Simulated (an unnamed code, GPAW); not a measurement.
## A script for KCNO (GLLB-SC)

These are simulated results from GPAW 26.7.0, not measurements. The cell began as a database structure and was relaxed with r2SCAN in plane waves (unnamed code). It may be hypothetical. All runs are without spin polarisation.

Space group Ima2 (No. 46), orthorhombic; conventional cell a = 6.934 Å, b = 6.030 Å, c = 6.095 Å, 15.93 Å³ an atom. K is surrounded by 4 O at 2.90–2.94 Å and 4 N at 2.90–2.91 Å; C is surrounded by 1 N at 1.19 Å and 1 O at 1.22 Å; N is surrounded by 1 C at 1.19 Å and 4 K at 2.90–2.91 Å; O is surrounded by 1 C at 1.22 Å and 4 K at 2.90–2.94 Å.

GLLB-SC is a model potential. Its fundamental gap is the Kohn-Sham gap plus a derivative discontinuity, which the script evaluates at the band edges among the listed k points. Its total energy isn't variational and serves nothing here.

run.py reads:

```python
import json
from ase import Atoms
from gpaw import GPAW, PW, FermiDirac

atoms = Atoms(['K', 'K', 'C', 'C', 'N', 'N', 'O', 'O'],
              cell=[[-3.46712539, 3.01487151, 3.04757126], [3.46712539, -3.01487151, 3.04757126], [3.46712539, 3.01487151, -3.04757126]],
              scaled_positions=[[0.253306192, 0.253306192, 0.0], [0.253306192, 0.753306192, 0.5], [0.745257148, 0.498018776, 0.747238372], [0.750780404, 0.998018776, 0.252761628], [0.468466727, 0.358917851, 0.609548876], [0.749368974, 0.858917851, 0.390451124], [0.029368691, 0.639757681, 0.88961101], [0.750146671, 0.139757681, 0.11038899]],
              pbc=True)
calc = GPAW(mode=PW(400), xc='GLLBSC', kpts={'size': (4, 4, 4), 'gamma': True},
            occupations=FermiDirac(0.02), maxiter=100, legacy_gpaw=True, txt='gpaw.txt')
atoms.calc = calc
res = {'energy': atoms.get_potential_energy(force_consistent=True)}
res['electrons'] = calc.get_number_of_electrons()
res['k'] = calc.get_ibz_k_points().tolist()
res['levels'] = [calc.get_eigenvalues(kpt=i).tolist() for i in range(len(res['k']))]
points = [[0.0, 0.0, 0.0], [-0.5, 0.5, 0.5], [-0.439033, 0.439033, 0.560967], [0.439033, -0.439033, 0.439033], [0.443156, 0.443156, -0.443156], [-0.443156, 0.556844, 0.443156], [0.0, 0.5, 0.0], [0.25, 0.25, 0.25], [0.5, 0.0, 0.0]]
bands = calc.fixed_density(kpts=points, symmetry='off', nbands=round(res['electrons']) // 2 + 6, convergence={'bands': -2}, txt='bands.txt')
res['points'] = [bands.get_eigenvalues(kpt=i).tolist() for i in range(len(points))]
homo, lumo = bands.get_homo_lumo()
potential = calc.hamiltonian.xc.response.calculate_discontinuity_potential(homo, lumo)
res['discontinuity'] = bands.hamiltonian.xc.response.calculate_discontinuity(potential)
json.dump(res, open('results.json', 'w'))
print('free energy (eV):', round(res['energy'], 5))
```

Command: `python run.py`.

The log gpaw.txt, trimmed of paths, versions and times, then the last line on the terminal. An iter line gives the energy in eV and the logarithms of the changes of orbitals (plane waves alone) and density (c: converged):

```
___ ___ ___ _ _ _
 |   |   |_  | | | |

 | | | | | . | | | |

 |__ |  _|___|_____|  26.7.0
 |___|_|

Input parameters:
  kpts: {gamma: True,
         size: (4, 4, 4)}
  maxiter: 100
  mode: {ecut: 400.0,
         name: pw}
  occupations: {fixmagmom: False,
                name: fermi-dirac,
                width: 0.02}
  xc: GLLBSC

System changes: positions, numbers, cell, pbc, initial_charges, initial_magmoms

Initialize ...

species:
  K:
    name:    Potassium
    Z:       19.0
    valence: 9
    core:    10
    charge:  0.0  # [|e|]
    compensation charges:
      type: gauss
      rc: 0.35  # [Å]
      lmax: 2
    cutoffs:
      filter: 1.91  # [Å]
      core: 1.27  # [Å]
    projectors
    | kind |    occ | energy [eV] | rcut [Å] |

    |------|--------|-------------|----------|

    |   3s |  2.000 |     -35.517 |    1.122 |

    |   4s |  1.000 |      -3.176 |    1.122 |

    |   3p |  6.000 |     -18.819 |    1.106 |

    |    p |        |       8.392 |    1.106 |

    |    d |        |       0.000 |    0.937 |

    Using partial waves for K as LCAO basis

  C:
    name:    Carbon
    Z:       6.0
    valence: 4
    core:    2
    charge:  0.0  # [|e|]
    compensation charges:
      type: gauss
      rc: 0.20  # [Å]
      lmax: 2
    cutoffs:
      filter: 1.14  # [Å]
      core: 1.14  # [Å]
    projectors
    | kind |    occ | energy [eV] | rcut [Å] |

    |------|--------|-------------|----------|

    |   2s |  2.000 |     -16.165 |    0.635 |

    |   2p |  2.000 |      -7.173 |    0.635 |

    |    s |        |      11.046 |    0.635 |

    |    p |        |      20.038 |    0.635 |

    |    d |        |       0.000 |    0.635 |

    Using partial waves for C as LCAO basis

  N:
    name:    Nitrogen
    Z:       7.0
    valence: 5
    core:    2
    charge:  0.0  # [|e|]
    compensation charges:
      type: gauss
      rc: 0.18  # [Å]
      lmax: 2
    cutoffs:
      filter: 1.11  # [Å]
      core: 0.96  # [Å]
    projectors
    | kind |    occ | energy [eV] | rcut [Å] |

    |------|--------|-------------|----------|

    |   2s |  2.000 |     -22.351 |    0.603 |

    |   2p |  3.000 |     -10.227 |    0.529 |

    |    s |        |       4.860 |    0.603 |

    |    p |        |      16.985 |    0.529 |

    |    d |        |       0.000 |    0.577 |

    Using partial waves for N as LCAO basis

  O:
    name:    Oxygen
    Z:       8.0
    valence: 6
    core:    2
    charge:  0.0  # [|e|]
    compensation charges:
      type: gauss
      rc: 0.21  # [Å]
      lmax: 2
    cutoffs:
      filter: 1.17  # [Å]
      core: 0.83  # [Å]
    projectors
    | kind |    occ | energy [eV] | rcut [Å] |

    |------|--------|-------------|----------|

    |   2s |  2.000 |     -28.986 |    0.688 |

    |   2p |  4.000 |     -13.358 |    0.598 |

    |    s |        |      -1.774 |    0.688 |

    |    p |        |      13.853 |    0.598 |

    |    d |        |       0.000 |    0.619 |

    Using partial waves for O as LCAO basis

Reference energy: -41784.094566  # eV

Spin-paired calculation

Convergence criteria:
 Maximum [total energy] change in last 3 cyles: 0.0005 eV / valence electron
 Maximum integral of absolute [dens]ity change: 0.0001 electrons / valence electron
[... 11 lines left out ...]
64 k-points: 4 x 4 x 4 Monkhorst-Pack grid + [1/8,1/8,1/8]
24 k-points in the irreducible part of the Brillouin zone
       k-points in crystal coordinates                weights
   0:     0.00000000    0.00000000    0.00000000          1/64
   1:     0.00000000    0.00000000    0.25000000          2/64
   2:     0.00000000    0.00000000    0.50000000          1/64
   3:     0.25000000   -0.25000000   -0.25000000          2/64
   4:     0.25000000   -0.25000000    0.00000000          2/64
   5:     0.25000000   -0.25000000    0.25000000          2/64
   6:     0.25000000   -0.25000000    0.50000000          2/64
   7:     0.25000000    0.00000000   -0.25000000          4/64
   8:     0.25000000    0.00000000    0.00000000          4/64
   9:     0.25000000    0.00000000    0.25000000          4/64
          ...
  23:     0.50000000    0.50000000    0.50000000          1/64

Wave functions: Plane wave expansion
  Cutoff energy: 400.000 eV
  Number of coefficients (min, max): 2283, 2327
  Pulay-stress correction: 0.000000 eV/Ang^3 (de/decut=0.000000)
  Using FFTW library
  ScaLapack parameters: grid=1x1, blocksize=None
  Wavefunction extrapolation:
    Improved wavefunction reuse through dual PAW basis

Occupation numbers: Fermi-Dirac:
  width: 0.0200  # eV

Eigensolver
   Davidson(niter=2)

Densities:
  Coarse grid: 27*27*27 grid
  Fine grid: 54*54*54 grid
  Total Charge: 0.000000

Density mixing:
  Method: separate
  Backend: msr1
  Linear mixing parameter: 0.05
  old densities: 10
  Width of damping distribution: 1.1
  Damping of long wavelength oscillations: 20

Hamiltonian:
  XC and Coulomb potentials evaluated on a 54*54*54 grid
  Using the GLLBSC Exchange-Correlation functional
  External potential:
    NoExternalPotential

XC parameters: GLLBSC functional being used consists of
  -----------------------------------------------------------------------
  | Weight | Module     | Description                                   |

  -----------------------------------------------------------------------
  |  1.000 | SCREENING  | GGA_X_PBE_SOL with 2 nearest neighbor stencil |

  |  1.000 | RESPONSE   | eps=0.0500 eV                                 |

  |  1.000 | XC         | GGA_C_PBE_SOL with 2 nearest neighbor stencil |

  -----------------------------------------------------------------------

Total number of cores used: 1

Number of atoms: 8
Number of atomic orbitals: 34
Number of bands in calculation: 33
Number of valence electrons: 48
Bands to converge: occupied

... initialized

Initializing position-dependent things.

Density initialized from atomic densities
Creating initial wave functions:
  33 bands from LCAO basis set
Positions:
   0 K      0.000000   -0.000000    1.543937    ( 0.0000,  0.0000,  0.0000)
   1 K      3.467125   -0.000000    1.543937    ( 0.0000,  0.0000,  0.0000)
   2 C      1.733563    2.998220    1.511710    ( 0.0000,  0.0000,  0.0000)
   3 C      1.733563    0.016652    4.559281    ( 0.0000,  0.0000,  0.0000)
   4 N      1.733563    2.167987    0.663870    ( 0.0000,  0.0000,  0.0000)
   5 N      1.733563    0.846884    3.711441    ( 0.0000,  0.0000,  0.0000)
   6 O      5.200688    0.841819   -0.671943    ( 0.0000,  0.0000,  0.0000)
   7 O     -1.733563    2.173053    2.375629    ( 0.0000,  0.0000,  0.0000)

Unit cell:
           periodic     x           y           z      points  spacing
  1. axis:    yes   -3.467125    3.014872    3.047571    27     0.1588
  2. axis:    yes    3.467125   -3.014872    3.047571    27     0.1696
  3. axis:    yes    3.467125    3.014872   -3.047571    27     0.1685

  Lengths:   5.513447   5.513447   5.513447
  Angles:  102.069499 113.701545 112.887907

Effective grid spacing dv^(1/3) = 0.1864

iter:   1   -57.213782
iter:   2   -55.993745   -1.21  -0.97
iter:   3   -79.270944   -0.06  -0.97
iter:   4   -52.953752   -0.30  -0.89
iter:   5   -50.868442   -0.92  -1.05
iter:   6   -49.098408   -1.30  -1.24
iter:   7   -49.118576   -1.89  -1.37
iter:   8   -49.165728   -2.40  -1.59
iter:   9   -49.307394   -2.70  -1.84
iter:  10   -49.355727   -2.99  -2.19
iter:  11   -49.383081   -3.91  -2.83
iter:  12   -49.380445   -4.62  -3.09
iter:  13   -49.380547c  -5.67  -3.66
iter:  14   -49.379518c  -5.61  -3.65
iter:  15   -49.380412c  -6.40  -3.85
iter:  16   -49.380193c  -7.21  -4.46c
iter:  17   -49.380211c  -7.47c -4.56c

Converged after 17 iterations.

Energy contributions relative to reference atoms: (reference = -41784.094566)

Kinetic:        +20.733058
Potential:      -13.342376
External:        +0.000000
XC:             -54.953844
Entropy (-ST):   -0.000000
Local:           -1.817049
SIC:             +0.000000
--------------------------
Free energy:    -49.380211
Extrapolated:   -49.380211

GLLBSC response reference energy: -1.37669 eV (from HOMO)

Showing only first 2 kpts
 Kpt  Band  Eigenvalues  Occupancy
  0    22     -1.63473    2.00000
  0    23     -1.44079    2.00000
  0    24      4.78840    0.00000
  0    25      6.50963    0.00000

  1    22     -1.65371    2.00000
  1    23     -1.50225    2.00000
  1    24      5.49050    0.00000
  1    25      6.31728    0.00000

Fermi level: 1.35157

Gap: 6.165 eV
Transition (v -> c):
  (s=0, k=23, n=23, [0.50, 0.50, 0.50]) -> (s=0, k=0, n=24, [0.00, 0.00, 0.00])
Direct/indirect transitions are different
Direct gap: 6.229 eV
Transition at: (s=0, k=0, n=23, [0.00, 0.00, 0.00])

free energy (eV): -49.38021
```

The gap in the log is over the mesh alone; results.json adds the listed points. GLLB-SC gives a gap of 8.55 eV (6.165 eV Kohn-Sham over the listed points plus 2.384 eV discontinuity). On the same cell, plane-wave PBE (unnamed code, 6×6×6 k points and the special points) gives a gap of 4.93 eV and r2SCAN a gap of 5.42 eV; on shared hosts these took about 10 and 23 core-seconds on the 8-atom cell. Semilocal gaps usually lie below measured ones.
